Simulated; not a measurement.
## Polymorphs of Ca2As

Theory: DFT PBE, scalar-relativistic, plane waves, PAW. All cells share a 420 eV cutoff and Γ-centred k meshes spaced at most 0.3 Å⁻¹ (0.19 for metals, 2π included).

Temperature and zero-point effects are left out. Larger cells and other orderings weren't all tried, so the list isn't exhaustive. For metals, differences of a few meV/atom aren't resolved. No run is spin-polarised.

```tsv
#	started from	space group	atoms	V (Å³/atom)	ΔE (meV/atom)	gap on mesh (eV)
1	database cell	I4/mmm (No. 139)	6	27.6	0	0.00
2	anti-tetragonal zirconia type, changed	Fm-3m (No. 225)	3	28.7	26	0.00
3	marcasite type	Pnnm (No. 58)	6	34.5	84	0.00
4	sites of a reported LaI2 cell	I4/mmm (No. 139)	3	30.5	235	0.00
```

The lowest structure: Space group I4/mmm (No. 139), tetragonal, a = 4.571 Å, c = 15.853 Å. Ca on Wyckoff site c (2 atoms of the primitive cell) is coordinated by 4 As at 3.12 Å, 4 Ca at 3.23 Å and 4 Ca at 3.65 Å; around Ca on Wyckoff site e (2 atoms of the primitive cell) lie 1 As at 2.96 Å and 4 As at 3.31 Å (next Ca at 3.65 Å); around As lie 5 Ca at 2.96–3.12 Å and 4 Ca at 3.31 Å. Its energy against the elements is -0.95 eV/atom. Formation energies are uncorrected and refer to the lowest elemental structures computed at the same level.

```cif
data_structure
_symmetry_space_group_name_H-M 'I4/mmm'
_symmetry_Int_Tables_number 139
_cell_length_a 4.5713
_cell_length_b 4.5713
_cell_length_c 15.8533
_cell_angle_alpha 90.000
_cell_angle_beta 90.000
_cell_angle_gamma 90.000
_cell_volume 331.28
loop_
_atom_site_label
_atom_site_type_symbol
_atom_site_symmetry_multiplicity
_atom_site_Wyckoff_symbol
_atom_site_fract_x
_atom_site_fract_y
_atom_site_fract_z
_atom_site_occupancy
Ca1 Ca 4 c 0.00000 0.50000 0.00000 1
Ca2 Ca 4 e 0.00000 0.00000 0.32072 1
As1 As 4 e 0.00000 0.00000 0.13429 1
```

The second: Space group Fm-3m (No. 225), cubic, a = 7.013 Å. Around Ca lie 4 As at 3.04 Å and 6 Ca at 3.51 Å; As has 8 Ca at 3.04 Å.

Time and hardware: 10 of the runs behind this needed 3.1 s to 7.9 min of wall time each (median 70 s), on 1 to 2 threads of Arm Neoverse V1 or Intel Xeon Platinum 8375C (Ice Lake), where recorded. Launch command of the longest: `dft run input.yaml --threads 1 --pin off --max-ram 2560MiB --backend cpu --events-out ev --progress --plain --runs-dir out`. Some hosts were shared with other jobs. The program was a development build.
